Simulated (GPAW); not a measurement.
# YB2 (P6/mmm) in GPAW: equation of state

Aim: energy against volume of YB2 in PBE, for its equilibrium volume and stiffness.

Everything below comes from runs of GPAW 26.7.0. Logs are shortened: lines on timing, memory, paths and dates and some standing lists are left out, and cuts for length are marked. The log counts tension as positive stress, the text compression.

**1. Starting point**

The structure is hexagonal, space group P6/mmm (No. 191). The conventional cell has a = 3.304 Å, b = 3.304 Å, c = 3.846 Å, α = 90.00°, β = 90.00°, γ = 120.00°. Y (site symmetry 6/mmm) has 12 B at 2.71 Å as nearest neighbours. Around B (site symmetry -6m2) lie 3 B at 1.91 Å.

**2. Equation of state, PBE**

Contents of run.py:

```python
from ase import Atoms
from ase.eos import EquationOfState
from ase.io import Trajectory
from ase.units import GPa
from gpaw import GPAW, PW

atoms = Atoms(['Y', 'B', 'B'],
              cell=[[3.3042, 0.0, 0.0],
                    [-1.6521, 2.8615211392, 0.0],
                    [0.0, 0.0, 3.8465]],
              scaled_positions=[[0.0, 0.0, 0.0],
                                [0.6666666667, 0.3333333333, 0.5],
                                [0.3333333333, 0.6666666667, 0.5]],
              pbc=True)

traj = Trajectory('eos.traj', 'w')
volumes, energies = [], []
for x in [0.94, 0.96, 0.98, 1.0, 1.02, 1.04, 1.06]:
    a = atoms.copy()
    a.set_cell(atoms.cell * x**(1 / 3), scale_atoms=True)
    calc = GPAW(mode=PW(800),
                xc='PBE',
                kpts={'size': (9, 9, 7), 'gamma': True},
                occupations={'name': 'fermi-dirac', 'width': 0.05},
                nbands=20,
                convergence={'density': 1e-05, 'energy': 1e-05},
                maxiter=150,
                txt=f'eos-{x:.2f}.txt')
    a.calc = calc
    energies.append(a.get_potential_energy(force_consistent=True))
    volumes.append(a.get_volume())
    p = -a.get_stress()[:3].mean() / GPa
    calc.write(f'eos-{x:.2f}.gpw')
    traj.write(a)
    print(f'{x:.2f} {volumes[-1]:10.4f} A^3 {energies[-1]:14.6f} eV {p:9.3f} GPa', flush=True)

v0, e0, B = EquationOfState(volumes, energies, eos='birchmurnaghan').fit()
print(f'V0 = {v0:.4f} A^3, E0 = {e0:.6f} eV, B0 = {B / GPa:.2f} GPa')
```

Potentials or basis: GPAW PAW data sets (gpaw-data 1.2.1), pw.

Command:

```bash
OMP_NUM_THREADS=1 python run.py
```

The log of the run:

```text
__  _  _
 | _ |_)|_||  |
 |__||  | ||/\| - 26.7.0

Input parameters:
  mode=PW(ecut=800.0),
  convergence={'density': 1e-05, 'energy': 1e-05},
  kpts=MonkhorstPack(size=(9, 9, 7), gamma=True),
  maxiter=150,
  nbands=20,
  occupations=Occupations(name='fermi-dirac', width=0.05),
  xc=XC(name='PBE')

Diagonalizing LCAO Hamiltonian
Converting LCAO to pw mode

         B  B

       Y

Atoms  # Å, Bohr magnetons
|   | symbol |         x |        y |        z |    initial magnetic moments |
|---|--------|-----------|----------|----------|-----------------------------|
| 0 |      Y |  0.000000 | 0.000000 | 0.000000 | ( 0.0000,  0.0000,  0.0000) |
| 1 |      B |  1.618374 | 0.934369 | 1.883989 | ( 0.0000,  0.0000,  0.0000) |
| 2 |      B | -0.000000 | 1.868738 | 1.883989 | ( 0.0000,  0.0000,  0.0000) |

Unit cell  # Å
| periodic |         x |        y |        z |  lengths |     angles |
|----------|-----------|----------|----------|----------|------------|
|      yes |  3.236748 | 0.000000 | 0.000000 | 3.236748 |  90.000000 |
|      yes | -1.618374 | 2.803106 | 0.000000 | 3.236748 |  90.000000 |
|      yes |  0.000000 | 0.000000 | 3.767978 | 3.767978 | 120.000000 |

Number of symmetries: 24
Symmetry operations  # r_c * U_cc + t_c -> r_c
|    | kind |            matrix            |
|----|------|------------------------------|
|  0 |  σ   |  1, 1, 0,  0,-1, 0,  0, 0, 1 |
|  1 |  C2  |  1, 1, 0,  0,-1, 0,  0, 0,-1 |
|  2 |  C6  |  1, 1, 0, -1, 0, 0,  0, 0, 1 |
|  3 |  S6  |  1, 1, 0, -1, 0, 0,  0, 0,-1 |
|  4 |  E   |  1, 0, 0,  0, 1, 0,  0, 0, 1 |
|  5 |  σ   |  1, 0, 0,  0, 1, 0,  0, 0,-1 |
|  6 |  σ   |  1, 0, 0, -1,-1, 0,  0, 0, 1 |
|  7 |  C2  |  1, 0, 0, -1,-1, 0,  0, 0,-1 |
|  8 |  σ   |  0, 1, 0,  1, 0, 0,  0, 0, 1 |
|  9 |  C2  |  0, 1, 0,  1, 0, 0,  0, 0,-1 |
| 10 |  C3  |  0, 1, 0, -1,-1, 0,  0, 0, 1 |
| 11 |  S3  |  0, 1, 0, -1,-1, 0,  0, 0,-1 |
| 12 |  C6  |  0,-1, 0,  1, 1, 0,  0, 0, 1 |
| 13 |  S6  |  0,-1, 0,  1, 1, 0,  0, 0,-1 |
| 14 |  σ   |  0,-1, 0, -1, 0, 0,  0, 0, 1 |
| 15 |  C2  |  0,-1, 0, -1, 0, 0,  0, 0,-1 |
| 16 |  σ   | -1, 0, 0,  1, 1, 0,  0, 0, 1 |
| 17 |  C2  | -1, 0, 0,  1, 1, 0,  0, 0,-1 |
| 18 |  C2  | -1, 0, 0,  0,-1, 0,  0, 0, 1 |
| 19 |  i   | -1, 0, 0,  0,-1, 0,  0, 0,-1 |
| 20 |  C3  | -1,-1, 0,  1, 0, 0,  0, 0, 1 |
| 21 |  S3  | -1,-1, 0,  1, 0, 0,  0, 0,-1 |
| 22 |  σ   | -1,-1, 0,  0, 1, 0,  0, 0, 1 |
| 23 |  C2  | -1,-1, 0,  0, 1, 0,  0, 0,-1 |

BZ-sampling:
  Number of BZ points: 567
  Number of IBZ points: 48

  Monkhorst-Pack size: [9, 9, 7]
  Monkhorst-Pack shift: [0, 0, 0]

K-points  # in reciprocal-cell coordinates
|     |                                coordinates |     weight |
|-----|--------------------------------------------|------------|
|   0 | (  0.00000000,   0.00000000,   0.00000000) | 0.00176367 |
|   1 | (  0.00000000,   0.00000000,   0.14285714) | 0.00352734 |
|   2 | (  0.00000000,   0.00000000,   0.28571429) | 0.00352734 |
|   3 | (  0.00000000,   0.00000000,   0.42857143) | 0.00352734 |
|   4 | (  0.11111111,   0.00000000,   0.00000000) | 0.01058201 |
|   5 | (  0.11111111,   0.00000000,   0.14285714) | 0.02116402 |
|   6 | (  0.11111111,   0.00000000,   0.28571429) | 0.02116402 |
|   7 | (  0.11111111,   0.00000000,   0.42857143) | 0.02116402 |
|   8 | (  0.22222222,  -0.11111111,   0.00000000) | 0.01058201 |
|   9 | (  0.22222222,  -0.11111111,   0.14285714) | 0.02116402 |
| ... |                                            |            |
|  47 | (  0.44444444,   0.44444444,   0.42857143) | 0.02116402 |

Plane wave coefficients: 1787
Cutoff: 800.0 eV

Spin-components: 1 (collinear spins)
Bands:           20
Projectors:      16
Spin-degeneracy: 2
Datatype:        complex128

Density:
  Valence electrons: 17.0
  Components: 1
  Grid points: [24 24 25]
  Charge: 0.0  # |e|

Potential:
  Grid points: [24 24 25]

species:
  Y:
    name:    Yttrium
    Z:       39.0
    valence: 11
    core:    28
    charge:  0.0  # [|e|]
    compensation charges:
      type: gauss
      rc: 0.40  # [Å]
      lmax: 2
    cutoffs:
      filter: 2.39  # [Å]
      core: 1.70  # [Å]
    projectors
    | kind |    occ | energy [eV] | rcut [Å] |
    |------|--------|-------------|----------|
    |   4s |  2.000 |     -47.973 |    1.328 |
    |   5s |  2.000 |      -4.101 |    1.328 |
    |   4p |  6.000 |     -27.921 |    1.318 |
    |   5p |  0.000 |      -1.441 |    1.318 |
    |   4d |  1.000 |      -2.517 |    1.286 |
    |    d |        |      24.695 |    1.286 |

    Using partial waves for Y as LCAO basis

  B:
    name:    Boron
    Z:       5.0
    valence: 3
    core:    2
    charge:  0.0  # [|e|]
    compensation charges:
      type: gauss
      rc: 0.20  # [Å]
      lmax: 2
    cutoffs:
      filter: 1.14  # [Å]
      core: 1.38  # [Å]
    projectors
    | kind |    occ | energy [eV] | rcut [Å] |
    |------|--------|-------------|----------|
    |   2s |  2.000 |      -9.443 |    0.635 |
    |   2p |  1.000 |      -3.606 |    0.635 |
    |    s |        |      17.768 |    0.635 |
    |    p |        |      23.605 |    0.635 |
    |    d |        |       0.000 |    0.635 |

    Using partial waves for B as LCAO basis

Reference energy: -93430.363067  # eV

eigensolver:
  PPCG
  Converge bands: occupied
  niter=2

density mixing:
  MSR1-Mixer
  Pratt-step length: 0.05
  Maximum mixing coefficient: 0.75
  Old densities: 10
  SVD Regularization: 0.005
  Good broyden scale: 1.0
  Trust region scale: 1.0
  Backstep threshold: 4.0
  History deletion threshold: 6.0
  Fourier metric: weight=20.0, sigma=0.015

occupation numbers:
  Fermi-Dirac:
    width: 0.0500  # eV

poisson solver:
  ecut: 6400.0  # eV

xc functional:
  name: PBE with 2 nearest neighbor stencil

convergence criteria:
- Maximum integral of absolute [dens]ity change: 1e-05 electrons / valence electron
- Maximum [total energy] change in last 3 cyles: 1e-05 eV / valence electron
- Maximum integral of absolute [eigenst]ate change: 4e-08 eV^2 / valence electron
maximum number of iterations: 150

SCF iterations
|iter     | |      energy | eigst |  dens |
|---------|-|-------------|-------|-------|
|iter:   1| |  -20.788497 | -0.16 |       |
|iter:   2| |  -20.550679 | -2.42 | -0.99 |
|iter:   3| |  -19.810555 | -1.61 | -1.05 |
|iter:   4| |  -19.813223 | -3.32 | -1.75 |
|iter:   5| |  -19.816378 | -3.83 | -2.07 |
|iter:   6| |  -19.816422 | -5.23 | -2.93 |
|iter:   7| |  -19.816418c| -6.51 | -3.65 |
|iter:   8| |  -19.816418c| -8.01c| -4.31 |
|iter:   9| |  -19.816418c| -8.60c| -5.05c|

Converged in 9 steps
Energy contributions relative to reference atoms: (reference = -93430.363067)

Energy contributions:
  Kinetic:          24.386016
  Coulomb:         -19.961735
  Zero:             -0.264089
  External:          0.000000
  Xc:              -23.972411
  Entropy:          -0.008399
  Spinorbit:         0.000000
  ----------------------------
  Free energy:     -19.820618
  Extrapolated:    -19.816418

dipole moment: (-6.022420, -10.431138, -14.021693)  # |e|*Ang

Fermi level: 9.638
Eigenvalues  # (at kpt = [0.000, 0.000, 0.000])
| band index |      eig [eV] | occ [0-2] |
|------------|---------------|-----------|
|          0 |       -31.192 |     2.000 |
|          1 |       -11.381 |     2.000 |
|          2 |       -10.772 |     2.000 |
|          3 |       -10.772 |     2.000 |
|          4 |        -1.189 |     2.000 |
|          5 |         8.560 |     2.000 |
[... 9 lines left out ...]
|         15 |        16.086 |     0.000 |
|         16 |        18.022 |     0.000 |
|        ... |               |           |
|         19 |        29.568 |     0.000 |

No gap
No difference between direct/indirect transitions

Stress tensor  # eV/Ang^3
|         x |         y |         z |
|-----------|-----------|-----------|
| -0.060701 | -0.000000 |  0.000000 |
|  0.000000 | -0.060701 |  0.000000 |
|  0.000000 |  0.000000 | -0.072912 |

# Writing to eos-0.94.gpw (mode='')
```

Wall time 3.9 min (1 thread of Arm Neoverse V1, shared host); peak memory 0.28 GiB.

Results:

| Property | Result |
| --- | --- |
| Equilibrium volume | 12.07 Å³/atom |
| Bulk modulus at fixed shape and positions | 165 GPa |
| Pressure derivative of the bulk modulus | 3.9 |

Energy against volume, from the lowest point:
```
volume (Å³/atom)  energy (meV/atom)
          11.396              20.95
          11.638               8.18
          11.880               1.38
          12.123               0.00
          12.365               3.54
          12.608              11.53
          12.850              23.58
```

Caveat: the cell was scaled at fixed shape and fractional positions, which overstates the stiffness of a crystal with free parameters, most of all of layers and chains.
